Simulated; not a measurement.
All numbers below come from an electronic-structure code, DFT PBE, scalar-relativistic, plane waves, PAW. Settings: cutoff 420 eV, Γ-centred meshes spaced at most about 0.3 Å⁻¹, and about 0.25 Å⁻¹ or finer for metals (2π included), Gaussian smearing. No spin polarisation.

These are static total energies at zero pressure.

Question: Which of these relaxed structures of SnSeS is the lowest in energy?
A.

Space group P6_3/mmc (No. 194). a = 4.658 Å, b = 4.658 Å, c = 7.426 Å, α = 90.00°, β = 90.00°, γ = 120.00°
```
atom  site  symmetry       x       y       z
  Sn    2a      -3m. 0.0000  0.0000  0.0000
  Se    2d      -6m2  0.3333  0.6667  0.7500
   S    2c      -6m2  0.3333  0.6667  0.2500
```

B.

Space group P3m1 (No. 156). a = 3.788 Å, b = 3.788 Å, c = 6.910 Å, α = 90.00°, β = 90.00°, γ = 120.00°
```csv
atom,site,symmetry,x,y,z
Sn,1b,3m.,0.3333,0.6667,0.0073
Se,1a,3m.,0.0000,0.0000,0.7741
S,1c,3m.,0.6667,0.3333,0.2187
```

Answer: B. The other, A, lies 0.57 eV/atom higher. Counting S or Se atoms around Sn (for each partner element, those within 1.25 times its shortest distance or 1.15 times the sum of covalent radii, where it is the nearest in units of that sum or under 1.3; the shortest distance is added where it is long for a bond): B has Sn 6; A has Sn 6 from 3.3 Å. Origin: A, invented; B, reached from a Materials Project cell.

No dispersion correction is applied, so the spacing and binding between layers, chains or molecules are poorly described (P3m1), and this can change margins and order among such cells. Cells relaxed within their symmetry can be saddle points. Some structure types and database cells were kept out of the candidates from the start, so a known form may be missing.
